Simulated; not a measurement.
**Relaxing SnPbS₂**

Level of theory: DFT PBE, scalar-relativistic, plane waves, PAW. Cutoff 420 eV, Γ-centred k mesh, Gaussian smearing, no spin polarisation in the final step.

This is the end of a relaxation of cell and atoms.

```yaml
crystal:
  lattice:
    - [4.11647, 0.00000, 0.00000]
    - [0.00000, 4.39529, 0.00000]
    - [0.00000, 0.00000, 11.72217]
  atoms:
    - { symbol: Sn, position: [0.50000, 0.38958, 0.37221] }
    - { symbol: Sn, position: [0.50000, 0.61042, 0.87221] }
    - { symbol: Pb, position: [0.00000, 0.11820, 0.61888] }
    - { symbol: Pb, position: [0.00000, 0.88180, 0.11888] }
    - { symbol: S, position: [0.00000, 0.21771, 0.85667] }
    - { symbol: S, position: [0.00000, 0.78229, 0.35667] }
    - { symbol: S, position: [0.50000, 0.31194, 0.15224] }
    - { symbol: S, position: [0.50000, 0.68806, 0.65224] }
```

Energies over the elements count from the elements' standard structures at the same level, with no empirical corrections.

Q: What space group does it have?

A: Pmc2_1 (No. 26). Conventional cell: a = 4.116 Å, b = 4.395 Å, c = 11.722 Å. Sn is coordinated by 3 S at 2.60–2.69 Å; Pb has 3 S at 2.82 Å (next S at 3.27 Å); around S on Wyckoff site a (2 atoms of the primitive cell) lie 2 Sn at 2.69 Å and 1 Pb at 2.82 Å (next Sn at 3.38 Å); S on Wyckoff site b (2 atoms of the primitive cell) is coordinated by 1 Sn at 2.60 Å and 2 Pb at 2.82 Å (next Pb at 3.27 Å).

Q: What is its formation energy per atom?

A: -0.492 eV/atom.

Q: Is it a metal?

A: No, the gap on the 8×6×4 mesh is 0.90 eV.

The final run used a 8×6×4 mesh on its 8-atom cell and 0.02 eV smearing. Spin–orbit coupling is left out.

Cost: 2 runs of about 9.4 core-minutes in all, on Arm Neoverse V1 (shared hosts).